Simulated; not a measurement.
TiRh3 under changes of volume

One of the cells (13.958 Å³/atom); the others are scaled copies at fixed shape and fractional positions:

```
CELL_PARAMETERS angstrom
3.82200 0.00000 0.00000
0.00000 3.82200 0.00000
0.00000 0.00000 3.82200
ATOMIC_POSITIONS crystal
Rh 0.50000 0.50000 0.00000
Rh 0.50000 0.00000 0.50000
Rh 0.00000 0.50000 0.50000
Ti 0.00000 0.00000 0.00000
```

| Item | Value |
| --- | --- |
| Program | unnamed code |
| Functional | PBE |
| Potentials or basis | built-in PAW |
| Cutoff | 420 eV (not typed: the program's choice for these potentials) |
| k mesh | 7 × 7 × 7 |
| Occupations | fermi-dirac, width 0.05 eV |
| Spin | no spin polarisation |

| volume (Å³/atom) | energy over the lowest point (meV/atom) | pressure (GPa) |
| --- | --- | --- |
| 13.120 | ? | ? |
| 13.399 | 41.13 | 16.5 |
| 13.678 | 17.83 | 10.5 |
| 13.958 | 4.46 | 5.1 |
| 14.237 | 0.00 | 0.3 |
| 14.516 | 3.45 | -4.0 |
| 14.795 | 13.95 | -7.8 |

Problem. What does the run at 13.120 Å³/atom give?

Solution. Energy over the lowest point 75.58 meV/atom; pressure 23.3 GPa.

Worked out: A Birch-Murnaghan fit of order 3 (a polynomial in V^(-2/3)) to the other rows has its minimum at 14.25 Å³/atom with B0 = V·E''(V) = 230 GPa and B' = 4.8. It gives 75.59 meV/atom at 13.120 Å³/atom, against the run's 75.58, and -dE/dV = 23.2 GPa, against 23.3.

Energies are extrapolated to zero smearing.

Timing: 7 timed runs behind this (PBE single point; inputs of 4 atoms) needed 1.3 to 1.9 s of wall time each (median 1.4 s), on 2 threads of Arm Neoverse V1. Launch command: `dft run input.yaml --threads 2 --pin off --max-ram 5120MiB --backend cpu --events-out ev --progress --plain --runs-dir out`. The hosts were shared with other jobs. The program was a development build.
